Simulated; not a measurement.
# SiO2 (P4_2/mnm): relaxation of cell and atoms with LDA

Aim: the relaxation of cell and atoms of SiO2 with LDA.

Program: an electronic-structure code. These are calculated values, not measurements. Logs are shortened: lines on timing, memory, paths and dates and some standing lists are left out, and cuts for length are marked.

## 1. The crystal as given

Symmetry: P4_2/mnm, No. 136, tetragonal system. The conventional cell has a = 4.233 Å, b = 4.233 Å, c = 2.693 Å, α = 90.00°, β = 90.00°, γ = 90.00°. Around Si (site symmetry mmm) lie 6 O at 1.78 to 1.84 Å. Around O (site symmetry m2m) lie 3 Si at 1.78 to 1.84 Å.

The cell comes from a database or a generator and needn't be the stable form of this composition.

## 2. Relaxation of cell and atoms, LDA

input.yaml reads:

```yaml
crystal:
  lattice:
    - [4.233169, 0.0, 0.0]
    - [0.0, 4.233169, 0.0]
    - [0.0, 0.0, 2.693495]
  atoms:
    - { symbol: Si, position: [0.0, 0.0, 0.0] }
    - { symbol: Si, position: [0.5, 0.5, 0.5] }
    - { symbol: O, position: [0.806839, 0.193161, 0.5] }
    - { symbol: O, position: [0.306839, 0.306839, 0.0] }
    - { symbol: O, position: [0.193161, 0.806839, 0.5] }
    - { symbol: O, position: [0.693161, 0.693161, 0.0] }
hamiltonian:
  xc: lda
  pseudopotentials: { kind: paw }
kpoints:
  mp_grid: { grid: [6, 6, 10] }
scf:
  occupations: { method: fermi_dirac, width: 0.05 }
output:
  forces: true
  stress: true
  eigenvalues: true
relax:
  f_tol: 0.01
  max_steps: 40
  cell: { stress_tol: 0.05 }
```

Potentials or basis: built-in PAW.

Started as:

```
$ dft run input.yaml --threads 2 --pin off --max-ram 5632MiB --backend cpu --events-out ev --progress --plain --runs-dir out
```

Standard output:

```text
Warning: RAYON_NUM_THREADS=2 ignored (pool sized by the plan → 2); use --threads N
Engine: dft, aarch64-unknown-linux-gnu
Pseudopotentials: kind: paw
Pseudopotential: Si, paw, valence charge 4, recommended cutoff 420 eV (normal), Si.paw
Pseudopotential: O, paw, valence charge 6, recommended cutoff 420 eV (normal), O.paw
Functional definition: SPW92
  exchange = slater_x
  correlation = pw_c
Crystal: 6 atoms, lattice volume = 48.267 Å³
Basis set: ecut = 420 eV, 961 PW (Γ)
Bands: 22, of which v1, the nominal top of the filled ones, is band 16 counted from 1 (15 counted from 0)
Symmetry: 16 space group operations
Space group: P42/mnm (ITA 136), of the structure as read, at distance tolerance 3.6e-5 Å
k-points: 60 of 360
Non-local potential: Si, projectors of the file, l = 0: 2, l = 1: 2, l = 2: 2
Non-local potential: O, projectors of the file, l = 0: 2, l = 1: 2, l = 2: 1
PAW form: soft (Blöchl's): semilocal exchange-correlation on the pseudo side does not see the compensation charge
PAW frozen core: Si, regenerated for the run's functional, and the local potential with it (the file was generated under x = pbe(κ = 0.804, μ = 0.2195149727645171), c = pbe(β = 0.06672455060314922))
PAW frozen core: O, regenerated for the run's functional, and the local potential with it (the file was generated under x = pbe(κ = 0.804, μ = 0.2195149727645171), c = pbe(β = 0.06672455060314922))
PAW one-centre angular grid: Si, 110 points (default); XC on 64 Gauss nodes
PAW one-centre angular grid: O, 110 points (default); XC on 64 Gauss nodes
Initial density: superposition of atomic densities (neutral atoms: chi_scale 0, normalization atom), corrected by the library's trained network
Initial wavefunctions: pseudopotential atomic-orbital guess
Functional: x = slater, c = lda
SCF iter   1: F=—  HF=-3445.349187 eV  |F-HF|=—  |Δ(HF+E_count)|=         —  Δρ=1.54e-2  dr2=9.19e-2  ethr=1.77e-3  ⟨swp⟩=5.9  Hψ=7193  notcnv=0  defer=2
preconditioner: auto → none  [insulator: Δε(μ)=4.858 eV  Ē_g=17.976 eV  σ=0.050 eV  W_gap=1.00  n_scr=10 (ndim 8)  ℏωp=30.2 eV  f_vac=0.000  D(μ)=0.00/eV (n_scr^D=0)  ε∞_Penn≈3.8]
SCF iter   2: F=—  HF=-3445.323102 eV  |F-HF|=—  |Δ(HF+E_count)|=   2.61e-2  Δρ=6.23e-3  dr2=7.78e-3  ethr=2.87e-4  ⟨swp⟩=2.4  Hψ=2790  notcnv=0  defer=106
SCF iter   3: F=—  HF=-3445.320269 eV  |F-HF|=—  |Δ(HF+E_count)|=   2.83e-3  Δρ=1.89e-3  dr2=5.54e-4  ethr=2.43e-5  ⟨swp⟩=2.0  Hψ=2136  notcnv=0  defer=106
SCF iter   4: F=—  HF=-3445.320051 eV  |F-HF|=—  |Δ(HF+E_count)|=   2.19e-4  Δρ=1.28e-4  dr2=2.90e-6  ethr=1.73e-6  ⟨swp⟩=1.0  Hψ=1214  notcnv=0  defer=106
SCF iter   5: F=—  HF=-3445.320049 eV  |F-HF|=—  |Δ(HF+E_count)|=   1.93e-6  Δρ=2.16e-5  dr2=7.20e-8  ethr=9.08e-9  ⟨swp⟩=2.1  Hψ=2110  notcnv=0  defer=106
SCF iter   6: F=-3445.320049 eV  HF=-3445.320049 eV  |F-HF|=6.22e-10  |Δ(HF+E_count)|=   9.44e-9  Δρ=1.86e-6  dr2=1.04e-9  ethr=2.25e-10  ⟨swp⟩=6.9  Hψ=5818  notcnv=0
SCF 1 converged in 6 iterations: F = -3445.320049 eV  dr2 = 1.04e-9
relax step   1: F+E_penalty+E_count = -3445.32004862 eV  Δ(F+E_penalty+E_count) = +0.000e0 eV  max|allowed force component| = 9.807e-2 eV/Å  Δτ_max = 0.0000 Å  P = -14.066 GPa  Ω = 48.267 Å³  (6 SCF iters, dr2 threshold 1.00e-7 eV, accepted)
Crystal: 6 atoms, lattice volume = 47.265 Å³
Basis set: ecut = 420 eV, 917 PW (Γ)
Initial density: handed on by an earlier stage of this run
Initial wavefunctions: those handed on with the density
iter 1 solved again at ethr=2.98e-5 eV; its pass at ethr=3.10e-3 eV (dr2=9.55e-3 eV) is discarded
SCF iter   1: F=—  HF=-3445.400899 eV  |F-HF|=—  |Δ(HF+E_count)|=         —  Δρ=5.25e-3  dr2=9.99e-3  ethr=2.98e-5  ⟨swp⟩=1.1  Hψ=6997  notcnv=0
preconditioner: auto → none  [insulator: Δε(μ)=5.376 eV  Ē_g=18.391 eV  σ=0.050 eV  W_gap=1.00  n_scr=10 (ndim 8)  ℏωp=30.6 eV  f_vac=0.000  D(μ)=0.00/eV (n_scr^D=0)  ε∞_Penn≈3.8]
SCF iter   2: F=—  HF=-3445.397710 eV  |F-HF|=—  |Δ(HF+E_count)|=   3.19e-3  Δρ=1.98e-3  dr2=1.03e-3  ethr=2.98e-5  ⟨swp⟩=2.0  Hψ=2494  notcnv=0
SCF iter   3: F=—  HF=-3445.397366 eV  |F-HF|=—  |Δ(HF+E_count)|=   3.44e-4  Δρ=5.86e-4  dr2=9.97e-5  ethr=3.22e-6  ⟨swp⟩=2.0  Hψ=2014  notcnv=0
SCF iter   4: F=—  HF=-3445.397328 eV  |F-HF|=—  |Δ(HF+E_count)|=   3.84e-5  Δρ=1.09e-4  dr2=2.64e-6  ethr=3.12e-7  ⟨swp⟩=2.1  Hψ=2280  notcnv=0
SCF iter   5: F=-3445.397327 eV  HF=-3445.397327 eV  |F-HF|=5.24e-9  |Δ(HF+E_count)|=   5.24e-7  Δρ=1.14e-5  dr2=2.10e-8  ethr=1.87e-9  ⟨swp⟩=5.7  Hψ=5850  notcnv=0
SCF 2 converged in 5 iterations: F = -3445.397327 eV  dr2 = 2.10e-8
relax step   2: F+E_penalty+E_count = -3445.39732726 eV  Δ(F+E_penalty+E_count) = -7.728e-2 eV  max|allowed force component| = 7.244e-4 eV/Å  Δτ_max = 0.0007 Å  P = -7.920 GPa  Ω = 47.265 Å³  energy of the carried Pulay correction = +8.933e-3 eV  (5 SCF iters, dr2 threshold 6.00e-7 eV, accepted)
Crystal: 6 atoms, lattice volume = 45.973 Å³
Basis set: ecut = 420 eV, 913 PW (Γ)
iter 1 solved again at ethr=5.28e-5 eV; its pass at ethr=3.10e-3 eV (dr2=1.69e-2 eV) is discarded
[... 42 lines left out ...]
SCF iter   3: F=—  HF=-3445.424681 eV  |F-HF|=—  |Δ(HF+E_count)|=   3.00e-6  Δρ=6.13e-5  dr2=1.04e-6  ethr=2.82e-8  ⟨swp⟩=2.0  Hψ=2013  notcnv=0
SCF iter   4: F=-3445.424681 eV  HF=-3445.424681 eV  |F-HF|=7.01e-9  |Δ(HF+E_count)|=   3.70e-7  Δρ=1.08e-5  dr2=2.49e-8  ethr=1.87e-9  ⟨swp⟩=5.2  Hψ=5432  notcnv=0
SCF 7 converged in 4 iterations: F = -3445.424681 eV  dr2 = 2.49e-8
relax step   7: F+E_penalty+E_count = -3445.42468109 eV  Δ(F+E_penalty+E_count) = -9.993e-4 eV  max|allowed force component| = 1.635e-4 eV/Å  Δτ_max = 0.0004 Å  P = -0.005 GPa  Ω = 45.947 Å³  energy of the carried Pulay correction = +8.222e-4 eV  (4 SCF iters, dr2 threshold 6.00e-7 eV, accepted)
iter 1 solved again at ethr=1.48e-7 eV; its pass at ethr=3.10e-3 eV (dr2=4.75e-5 eV) is discarded
SCF iter   1: F=—  HF=-3445.423913 eV  |F-HF|=—  |Δ(HF+E_count)|=         —  Δρ=2.99e-5  dr2=7.28e-8  ethr=1.48e-7  ⟨swp⟩=3.0  Hψ=10840  notcnv=0
preconditioner: auto → none  [insulator: Δε(μ)=5.808 eV  Ē_g=18.759 eV  σ=0.050 eV  W_gap=1.00  n_scr=10 (ndim 8)  ℏωp=31.0 eV  f_vac=0.000  D(μ)=0.00/eV (n_scr^D=0)  ε∞_Penn≈3.7]
SCF iter   2: F=—  HF=-3445.423914 eV  |F-HF|=—  |Δ(HF+E_count)|=   1.34e-6  Δρ=1.34e-5  dr2=1.93e-8  ethr=2.28e-10  ⟨swp⟩=2.2  Hψ=2220  notcnv=0
SCF iter   3: F=—  HF=-3445.423914 eV  |F-HF|=—  |Δ(HF+E_count)|=   1.71e-9  Δρ=5.22e-6  dr2=5.94e-9  ethr=6.04e-11  ⟨swp⟩=2.0  Hψ=2048  notcnv=0
SCF iter   4: F=-3445.423914 eV  HF=-3445.423914 eV  |F-HF|=3.18e-12  |Δ(HF+E_count)|=   2.09e-9  Δρ=2.91e-7  dr2=1.11e-11  ethr=1.00e-12  ⟨swp⟩=4.6  Hψ=6844  notcnv=0
SCF 8 converged in 4 iterations: F = -3445.423914 eV  dr2 = 1.11e-11
relax step   8: F+E_penalty+E_count = -3445.42391389 eV  Δ(F+E_penalty+E_count) = +7.672e-4 eV  max|allowed force component| = 1.861e-4 eV/Å  Δτ_max = 0.0000 Å  P = -0.022 GPa  Ω = 45.947 Å³  stress off target by 2.18e-2 GPa  SCF on the basis re-selected at this cell (its energy is not comparable with the rows above)  (4 SCF iters)
basis re-selected at this cell: Δ(F+E_penalty+E_count) = +7.672e-4 eV, ΔP = -0.016 GPa vs the last step (what re-selecting the basis moved, of the pressure what is left beyond the Pulay correction that the steps carried, after the strain that the cell walked since its last selection, with what the two solves' SCF thresholds leave and, on support functions, any second-order correction that the steps lacked; it is no measure of the basis error at this ecutwfc). This SCF's stress stands 2.18e-2 GPa from its target on what of the cell is left free (relax.cell.stress_tol is 5.00e-2 GPa) and its largest allowed force component is 1.86e-4 eV/Å (relax.f_tol is 1.00e-2 eV/Å): within both
SCF converged after 4 iterations
Free energy (F): -3445.423914 eV
Harris-Foulkes:  -3445.423914 eV  (|F-HF|=3.18e-12)
Internal energy: -3445.423914 eV  (E = F + TS)
E sigma→0 (E₀):  -3445.423914 eV
Fermi energy:    13.425196 eV
--- Per-component energies (eV) ---
  E_band       = 62.857682
  E_kinetic    = 812.635482
  E_local      = -1209.608941  (includes V_loc(G=0)·N_el)
  E_nonlocal   = 246.862877
  E_hartree    = 424.437748
  E_xc         = -407.024554
  E_vxc        = -477.422432  (∫ρ·V_xc dr)
  E_paw        = -1565.420563  (= ΣΔE_a)
  E_vpaw       = -158.495167  (= ΣTr[D̂ρ^β])
  E_aug_tail   = 0.010285  (compensation charges beyond the density's cutoff)
  E_ewald      = -1747.872594
  E_core_change = 0.556347  (= ΣΔE_core)
  E_smearing   = -0.000000  (= −TS)
  E_closure    = -0.000000  (closes the sum)
  Σ components = -3445.423914   (vs F -3445.423914, Δ=0.00e0)
--- Forces (eV/Å), atoms counted from 1 ---
  atom   1  Si     0.00000000    -0.00000000    -0.00000000
  atom   2  Si     0.00000000     0.00000000     0.00000000
  atom   3  O      0.00018609    -0.00018609     0.00000000
  atom   4  O      0.00018609     0.00018609     0.00000000
  atom   5  O     -0.00018609     0.00018609    -0.00000000
  atom   6  O     -0.00018609    -0.00018609    -0.00000000
  max |Σ_I F_I| component: 1.73e-18 eV/Å
--- Stress (GPa, compression-positive) ---
       -0.021729       0.000000       0.000000
        0.000000      -0.021729       0.000000
        0.000000       0.000000      -0.021798
  P = ⅓ Tr σ = -0.0218 GPa (-0.218 kbar)
--- Band table (eV; the first three rows and the last of 60) ---
  k-point 0: bands = ["-12.0309", "-8.2207", "-8.2207", "-7.9509", "-0.5033", "3.9441", "3.9441", "4.0077", "4.9729", "5.3031", "7.2952", "7.2952", "7.9613", "9.6092", "9.6092", "10.5162", "16.3241", "16.9795", "18.9119", "18.9119", "21.2879", "21.9981"]
  k-point 1: bands = ["-11.8935", "-8.1491", "-8.1491", "-7.9338", "-0.4552", "4.0573", "4.0573", "4.1573", "4.5864", "5.1119", "6.8296", "6.8296", "7.4890", "9.5095", "9.5095", "10.3885", "16.8004", "17.7223", "19.5047", "19.5047", "20.7547", "22.5997"]
  k-point 2: bands = ["-11.4916", "-7.9530", "-7.9530", "-7.9315", "-0.3414", "3.8446", "4.3826", "4.3826", "4.4354", "4.5976", "5.7581", "5.7581", "6.5422", "9.1926", "9.1926", "9.9859", "17.7233", "19.4271", "20.3841", "20.9144", "20.9144", "23.4646"]
  k-point 59: bands = ["-8.8381", "-8.8381", "-7.6221", "-7.6221", "-0.4575", "-0.4575", "2.1057", "2.1057", "5.9261", "5.9261", "5.9264", "5.9264", "8.7185", "8.7185", "8.9133", "8.9133", "17.7080", "17.7080", "21.4067", "21.4067", "21.9988", "21.9988"]
--- Relaxed structure (6 steps of the walk, 6 accepted, 2 SCFs on fresh bases) ---
  F+E_penalty+E_count = -3445.42391389 eV   max|allowed force component| = 1.861e-4 eV/Å   (the final SCF, on the basis selected at the relaxed cell)
  cell:  # Å, volume = 45.9471 Å³
    - [4.154968043297122, -2.5190849844647656e-33, -3.008907249661553e-33]
    - [-7.277356621787101e-34, 4.154968043297122, 2.2391866528575694e-34]
    - [-1.5761377638651498e-33, 1.424757209914983e-34, 2.6614768461443337]
  atoms:
    - { symbol: Si, position: [-1.5070607719140718e-34, -1.2806034586447059e-20, -9.210076055253739e-35] }
    - { symbol: Si, position: [0.5, 0.5, 0.5] }
    - { symbol: O, position: [0.8055815194236988, 0.19441848057630118, 0.5] }
    - { symbol: O, position: [0.3055815194236989, 0.3055815194236989, -7.34939058530054e-36] }
    - { symbol: O, position: [0.19441848057630118, 0.8055815194236988, 0.5] }
    - { symbol: O, position: [0.6944184805763013, 0.6944184805763013, 1.133118650339915e-34] }
```

Run time: 17 s. Hardware: 2 threads of Arm Neoverse V1, shared host; peak memory 0.34 GiB.

Results:

```
Free energy                            : -3445.4239 eV
Relaxed volume                         : 7.66 Å³/atom
Relaxed cell                           : a = 4.155 Å, b = 4.155 Å, c = 2.661 Å, α = 90.00°, β = 90.00°, γ = 90.00°
Space group after relaxing (to 0.05 Å) : P4_2/mnm (No. 136)
Energy gained by relaxing              : 17.3 meV/atom
Ionic steps                            : 8
Pressure after relaxing                : 0.0 GPa
Band gap on the k mesh                 : 5.81 eV, direct
```

Step by step:
```
step  energy change (eV)  largest force (eV/Å)  volume (Å³)
   1              0.0000                0.1387        48.27
   2             -0.0773                0.0010        47.26
   3             -0.1195                0.0559        45.97
   4             -0.1191                0.0221        46.05
   5             -0.1192                0.0016        46.04
   6             -0.1036                0.0025        46.04
   7             -0.1046                0.0002        45.95
   8             -0.1039                0.0003        45.95
```

Final structure:
```
CELL_PARAMETERS angstrom
4.15497 0.00000 0.00000
0.00000 4.15497 0.00000
0.00000 0.00000 2.66148
ATOMIC_POSITIONS crystal
Si 0.00000 0.00000 0.00000
Si 0.50000 0.50000 0.50000
O 0.80558 0.19442 0.50000
O 0.30558 0.30558 0.00000
O 0.19442 0.80558 0.50000
O 0.69442 0.69442 0.00000
```

Caveat: the plane-wave basis is chosen anew once the cell has moved, so the energies of steps on either side of that aren't comparable; the pressure holds a Pulay correction of +1.4 GPa for the finite cutoff; the PAW data sets come from PBE, with cores solved anew for the run's functional, which leaves a small shift of forces and pressure. A k mesh can miss the band edges.
